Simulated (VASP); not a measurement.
Wanted: the native input for a VASP 6.6.1 run.

* Task: single point
* Functional: PBEsol
* Potentials or basis: VASP PAW PBE potentials, release 64 (Sn_d, Pt)
* Cutoff: 520 eV
* k mesh: 10 × 10 × 10
* Occupations: gaussian, width 0.1 eV
* Spin: non-collinear spin, zero start, spin-orbit coupling
* Starting moments: [[0.0, 0.0, 0.0], [0.0, 0.0, 0.0], [0.0, 0.0, 0.0], [0.0, 0.0, 0.0]] μB
* Dipole correction: no
* Further INCAR settings: ALGO = Fast; EDIFF = 1e-06; NBANDS = 58

The structure of SnPt3 (so) lies in POSCAR:

```
SnPt3
1.0
    4.0053265106      0.0000000000      0.0000000000
    0.0000000000      4.0053265106      0.0000000000
    0.0000000000      0.0000000000      4.0053265106
Sn Pt
1 3
Direct
    0.0000000000      0.0000000000      0.0000000000
    0.0000000000      0.5000000000      0.5000000000
    0.5000000000      0.0000000000      0.5000000000
    0.5000000000      0.5000000000      0.0000000000
```

The input as run:

INCAR

```
SYSTEM = SnPt3
PREC = Accurate ; ENCUT = 520
EDIFF = 1E-6 ; ISMEAR = 0
SIGMA = 0.1 ; LREAL = .False.
LASPH = .True. ; NELM = 150
ALGO = Fast ; ISIF = 2
LWAVE = .False. ; LCHARG = .True.
LNONCOLLINEAR = .True. ; MAGMOM = 0 0 0 0 0 0 0 0 0 0 0 0
LORBIT = 11 ; LSORBIT = .True.
GGA_COMPAT = .False. ; LORBMOM = .True.
LMAXMIX = 4 ; GGA = PS
LVHAR = .True. ; NBANDS = 58
```

KPOINTS

```
regular mesh
0
Gamma
  10 10 10
  0 0 0
```

Potentials or basis: VASP PAW PBE potentials, release 64 (Sn_d, Pt).

Launch:

```console
$ cat potpaw_PBE.64/Sn_d/POTCAR potpaw_PBE.64/Pt/POTCAR > POTCAR
$ mpirun -np 1 vasp_ncl > vasp.out
```

It gave:

| Quantity | Value |
| --- | --- |
| Pressure | 0.2 GPa |
| Net moment | 0.00 μB per cell |
| Valence electrons inside the program's atomic spheres | Sn 12.33; Pt 9.34 |

Caveat: the PAW data sets were made with another functional, which shifts forces and pressure a little.

It took 4.5 min on 1 thread of Intel(R) Xeon(R) 6975P-C (Granite Rapids) (shared host), peak memory 0.46 GiB.
